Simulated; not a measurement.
One structure type, several compounds

The calculation used DFT, PBE, all-electron LAPW, scalar-relativistic.

All compounds have space group Fm-3m with 2 atoms in the primitive cell. V0, B0 and B0′ come from third-order Birch–Murnaghan fits to pressures at five volumes, with shape and internal coordinates held; prototypes and MP cells needn't be known phases. No run is spin-polarised.

Semilocal functionals without a Hubbard term describe localised f shells poorly; where the shell is localised, the real material differs.

Where a row has no spin, whether a magnetic state lies lower isn't shown here.

Spin–orbit coupling is left out, though it moves levels of the heavy atoms by tenths of an eV or more.

NbAs: Nb 4a (0.000 0.000 0.000), As 4b (0.500 0.000 0.000); rocksalt type, relaxed by us; 11×11×11 mesh, smearing 0.05 eV; no spin
YAs: Y 4a (0.000 0.000 0.000), As 4b (0.500 0.000 0.000); COD 9008767, reported; 12×12×12 mesh, smearing 0.05 eV; no spin
LaS: La 4a (0.000 0.000 0.000), S 4b (0.500 0.000 0.000); COD 9008660, reported, may be off; 9×9×9 mesh, smearing 0.03 eV; no spin
YbP: Yb 4b (0.500 0.000 0.000), P 4a (0.000 0.000 0.000); COD 1539819, reported; 13×13×13 mesh, smearing 0.03 eV; no spin
PdS: Pd 4a (0.000 0.000 0.000), S 4b (0.500 0.000 0.000); rocksalt type, relaxed by us; 12×12×12 mesh, smearing 0.08 eV; no spin
CeS: Ce 4a (0.000 0.000 0.000), S 4b (0.500 0.000 0.000); MP-relaxed cell mp-1096; 10×10×10 mesh, smearing 0.03 eV; no spin

| compound | V0 (Å³/atom) | B0 (GPa) | B0′ |
| --- | --- | --- | --- |
| NbAs | 18.35 | ? | 4.4 |
| YAs | ? | 76 | 4.0 |
| LaS | ? | 80 | 4.5 |
| YbP | 22.12 | 66 | 3.8 |
| PdS | 16.13 | 124 | 5.1 |
| CeS | 22.99 | 86 | 4.6 |

Give the missing entry: row "NbAs", column "B0 (GPa)".

144.

Fill in "V0 (Å³/atom)" for the row "LaS".

25.44.

Give the missing entry: row "YAs", column "V0 (Å³/atom)".

24.71.

Time and hardware: 30 timed runs behind this (inputs of 2 atoms) needed 7.7 to 74 s of wall time each (median 18 s), on one thread of Arm Neoverse N1 (where recorded). Launch command of the longest: `dft run input.yaml --threads 1 --pin off --max-ram 2048MiB --backend cpu --events-out ev --progress --plain --runs-dir out`. Some hosts were shared, and the program was a development build.
